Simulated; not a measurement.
## Does relaxation matter for the field gradients of Si3N4 with an N vacancy?

Start: a supercell of Si3N4 (space group P31c) built from an entry of the Crystallography Open Database (COD), with all atoms left at the host's positions.

```xyz
55
Lattice="-3.8825 6.7247 5.6275 7.7650 0.0000 5.6275 3.8825 6.7247 0.0000" Properties=species:S:1:pos:R:3 pbc="T T T"
Si   -0.2341    7.2727    6.6990
Si    7.5309    7.2727    6.6990
Si    1.5837    9.6103    6.6990
Si    5.4662    2.8856    6.6990
Si    2.5329    3.2911    1.0715
Si    6.4154   10.0157    6.6990
Si    2.5329   10.1583    3.8852
Si    6.4154    3.4336    3.8852
Si   -0.2341    6.1766    3.8852
Si    7.5309    6.1766    3.8852
Si    1.5837    3.8391    3.8852
Si    5.4662   10.5638    9.5127
Si    4.1915    8.4193    5.5330
Si    8.0740    1.6946    5.5330
Si    2.2604    6.1450    5.5330
Si   10.0254    6.1450    5.5330
Si    1.3131   12.3344    5.5330
Si    5.1956    5.6097    5.5330
Si    5.1956    7.8396    2.7192
Si    5.1956    7.8396    8.3467
Si    4.1915    5.0301    2.7192
Si    4.1915    5.0301    8.3467
Si    2.2604    7.3044    8.3467
Si    2.2604    7.3044    2.7192
N     3.8825    6.7247    5.4643
N     3.8825    6.7247   11.0918
N     3.8825    6.7247    2.6506
N     3.8825    6.7247    8.2781
N     0.0000    4.4831    3.5678
N     3.8825   11.2078    9.1953
N     0.0000    8.9662    6.3816
N     7.7650    8.9662    6.3816
N    -1.0254    6.4671    5.5037
N     6.7396    6.4671    5.5037
N     2.6770    9.3278    5.5037
N     6.5595    2.6031    5.5037
N     2.2309    4.3791    5.5037
N     9.9959    4.3791    5.5037
N     2.2309    9.0703    8.3174
N     2.2309    9.0703    2.6899
N     6.7396    6.9822    2.6899
N     6.7396    6.9822    8.3174
N     2.6770    4.1216    2.6899
N     6.5595   10.8462    8.3174
N     4.9067    9.1093    6.9218
N     9.0703    6.4194    6.9218
N     1.3053    6.4194    6.9218
N     5.4355    4.6454    6.9218
N     1.5530   11.3701    6.9218
N     5.4355    8.8040    4.1081
N     5.4355    8.8040    9.7356
N     4.9067    4.3401    4.1081
N     1.0242   11.0648    4.1081
N     5.1878    0.3053    4.1081
N     1.3053    7.0300    4.1081
```

Atom numbers follow the list; atoms alike are taken as one site, whose name carries the number of the first.

Method: Kohn–Sham DFT, PBE, plane waves and PAW, scalar-relativistic, 420 eV cutoff, Γ-centred 2×2×3 k-points, Fermi–Dirac smearing 0.01 eV, cell charge +3.

The largest force at the start is 4.6 eV/Å. Relaxing the ions at fixed cell moves them by 0.670 Å at most (atom 49, N) and 0.225 Å rms.

| site | atom | moved (Å) | first shell before | first shell after | V_zz before (10²¹ V/m²) | η before |
| --- | --- | --- | --- | --- | --- | --- |
| Si2 | 2 | 0.031 | 4 N at 1.64–1.82 Å | 4 N at 1.73–1.76 Å | 3.28 | 0.99 |
| Si3 | 3 | 0.130 | 4 N at 1.64–1.82 Å | 4 N at 1.71–1.83 Å, 1 Si at 2.54 Å; also 1 N at 2.73 Å, 2 Si at 2.82–2.90 Å | -3.31 | 0.95 |
| Si4 | 4 | 0.035 | 4 N at 1.64–1.82 Å | 4 N at 1.72–1.77 Å | 3.21 | 0.92 |
| Si5 | 5 | 0.647 | 3 N at 1.64–1.82 Å | 4 N at 1.69–1.92 Å, 2 Si at 2.52–2.54 Å; also 1 Si at 2.87 Å | 7.21 | 0.65 |
| Si10 | 10 | 0.072 | 4 N at 1.64–1.82 Å | 4 N at 1.72–1.76 Å | 3.24 | 0.97 |
| Si14 | 14 | 0.402 | 3 N at 1.72–1.93 Å | 3 N at 1.66–1.67 Å | 4.36 | 0.60 |
| Si15 | 15 | 0.012 | 4 N at 1.71–1.93 Å | 4 N at 1.73–1.75 Å | -3.60 | 0.87 |
| Si16 | 16 | 0.067 | 4 N at 1.71–1.93 Å | 4 N at 1.70–1.77 Å | -3.66 | 0.71 |
| Si17 | 17 | 0.047 | 4 N at 1.71–1.93 Å | 4 N at 1.71–1.78 Å | -3.42 | 0.96 |
| Si19 | 19 | 0.595 | 3 N at 1.71–1.77 Å | 3 N at 1.65–1.68 Å | 5.37 | 0.72 |
| Si20 | 20 | 0.060 | 4 N at 1.71–1.93 Å | 4 N at 1.71–1.76 Å | -3.25 | 0.98 |
| Si24 | 24 | 0.049 | 4 N at 1.71–1.93 Å | 4 N at 1.72–1.77 Å | -3.53 | 0.88 |
| N45 | 45 | 0.333 | 3 Si at 1.71–1.93 Å | 3 Si at 1.71–1.75 Å | -2.73 | 0.86 |
| N48 | 48 | 0.319 | 3 Si at 1.71–1.93 Å | 3 Si at 1.70–1.74 Å | -2.68 | 0.77 |
| N49 | 49 | 0.670 | 3 Si at 1.71–1.93 Å | 4 Si at 1.78–1.92 Å | -2.59 | 0.77 |
| N54 | 54 | 0.319 | 3 Si at 1.71–1.93 Å | 3 Si at 1.72–1.73 Å | -2.71 | 0.89 |

(1) How do the gradients change?

Results:

(1) 

```tsv
site	atom	V_zz after	η after	change of V_zz
Si2	2	1.71	0.93	-1.57
Si3	3	4.95	0.42	–
Si4	4	-2.05	0.20	–
Si5	5	7.97	0.32	+0.76
Si10	10	-1.60	0.51	–
Si14	14	11.39	0.11	+7.03
Si15	15	-0.92	0.23	–
Si16	16	-2.45	0.78	–
Si17	17	2.49	0.41	+5.91
Si19	19	13.45	0.11	+8.08
Si20	20	1.38	0.85	–
Si24	24	-2.07	0.78	–
N45	45	-4.05	0.15	-1.32
N48	48	-4.44	0.09	-1.76
N49	49	-1.03	0.71	+1.56
N54	54	-4.41	0.11	-1.70
```

The largest change of V_zz along a kept axis is on Si19, from 5.37 to 13.45. In per cent, |V_zz| changes by -48 to +161 on Si, -60 to +65 on N (all sites that start above 2, bar those whose gradient vanishes or changes sign or whose main axis turns by over 40°). Where |V_zz| stays above 0.1 and the axes keep their order, η moves most on N54, from 0.89 to 0.11. On Si17, N38, N41 (not all in the table) V_xx and V_yy change places (or their axes turn by over 50°), so the two values of η hide a larger change. V_zz changes sign on Si17 (same axis). On Si16, Si15, Si24, Si3, Si20, Si10, Si4, N51 and 8 more sites (not all in the table) the largest principal value lies along another axis in the second run, so the two V_zz can't be compared directly. The table leaves out 39 of the 55 sites, with |V_zz| up to 5.69; their tensors move by 3.65 at most along any direction. The statements above cover all sites. The electronic state changes along with the positions (a gap opens), so the changes aren't those of geometry alone. The host's own positions weren't relaxed first, so part of the change far from the defect can be the host's relaxation.

The defect repeats with the cell of 55 atoms, so it feels its images: sites between two images don't show the values beside a lone defect, and zeros or small values of η there can come from the images' arrangement. N and Si carry a gradient in the pure host already, so the values there aren't the defect's effect alone. A uniform background compensates the cell's charge.
Before: The run isn't spin-polarised, and a state with spin may lie lower. Forces reach 4.1 eV/Å even beyond 5.5 Å from the defect, so the host's positions may themselves be off equilibrium. The defect cell has no gap above 0.1 eV on its mesh, so the values can hang on the smearing and the k-mesh. The neighbours have not yet relaxed around the defect (largest force 4.6 eV/Å), so the values at and beside it are those of a strained start, not of the defect in a real crystal.
After: The cell keeps the host's lattice, where the PBE pressure is 10 GPa (in a charged cell this depends on the convention for the mean potential).

Of two timed runs behind this (inputs of 55 atoms), the shorter took 1.8 min of wall time and the longer 11 min, on one thread of Intel Xeon Platinum 8488C (Sapphire Rapids). Launch command: `dft run input.yaml --threads 1 --pin off --max-ram 3072MiB --backend cpu --events-out ev --progress --plain --runs-dir out`. The machines were shared, so the times are rough. The program was a development build.
